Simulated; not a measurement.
A plane-wave DFT run (scalar-relativistic PAW potentials unless the input names others): input and command.

```yaml
crystal:
  lattice:
    - [2.9508692039, 0.0, 0.0]
    - [-1.4754346019, 2.5555276938, 0.0]
    - [0.0, 0.0, 10.1263309529]
  atoms:
    - { symbol: Li, position: [0.66666667, 0.33333333, 0.6179922216] }
    - { symbol: Li, position: [0.33333333, 0.66666667, 0.3820077784] }
    - { symbol: Mg, position: [0.33333333, 0.66666667, 0.8762077182] }
    - { symbol: Mg, position: [0.66666667, 0.33333333, 0.1237922818] }
basis:
  ecutwfc: 420
kpoints:
  mp_grid: { grid: [15, 15, 4] }
hamiltonian:
  xc: pbe
  hubbard: { sites: [{ species: Mg, l: f, u_eff: 30.0 }] }
scf:
  occupations: { method: gaussian, width: 0.1 }
  max_iter: 75
output:
  forces: true
  eigenvalues: true
  stress: true
```

```bash
dft run input.yaml --threads 1 --pin off --max-ram 1331MiB --backend cpu --events-out ev --progress --plain --runs-dir out
```

Q: What will the program do with this input?

A: The program refuses it, because of a U on a shell that isn't there (hamiltonian.hubbard: not typed → {"sites": [{"species": "Mg", "l": "f", "u_eff": 30.0}]}). Without that key it is accepted.

Abridged log:
```
Error: inconsistent input (hamiltonian.hubbard.sites[].l, hamiltonian.hubbard.sites[].shell): the file of Mg doesn't list 4f, and it can't be added: PBE doesn't bind the shell 4f of the free atom, whose level lies at +1.07 eV. Type an atom or ion with it (hamiltonian.pseudopotentials.projection_atoms), take another file or name another shell
```